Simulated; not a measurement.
**CuO (Tenorite): equation of state with LDA**

Crystal: CuO (Tenorite).

```
CELL_PARAMETERS angstrom
2.34185 -1.71130 0.00000
2.34185 1.71130 0.00000
-0.85003 0.00000 5.05787
ATOMIC_POSITIONS crystal
Cu 0.50000 0.00000 0.50000
Cu 0.00000 0.50000 0.00000
O 0.41840 0.58160 0.75000
O 0.58160 0.41840 0.25000
```

```json
{
 "Program": "unnamed code",
 "Task": "equation of state",
 "Functional": "LDA",
 "Potentials or basis": "built-in PAW",
 "Cutoff": "420 eV",
 "Density cutoff": "1680 eV",
 "k mesh": "10 × 10 × 5",
 "Occupations": "fermi-dirac, width 0.05 eV",
 "Spin": "no spin polarisation"
}
```

```
Equilibrium volume                        : 9.62 Å³/atom
Bulk modulus at fixed shape and positions : 208 GPa
Pressure derivative of the bulk modulus   : 4.7
```

Energy against volume, from the lowest point:
```
volume (Å³/atom)  energy (meV/atom)
           9.527               0.00
           9.730               0.17
           9.932               5.58
          10.135              15.60
          10.338              29.70
          10.540              47.44
          10.743              68.39
```

All runs of the series together: 38 s on 2 threads of Arm Neoverse V1, with other jobs on the host.

Caveat: the cell was scaled at fixed shape and fractional positions, which overstates the stiffness of a crystal with free parameters, most of all of layers and chains; the run has no spin polarisation.
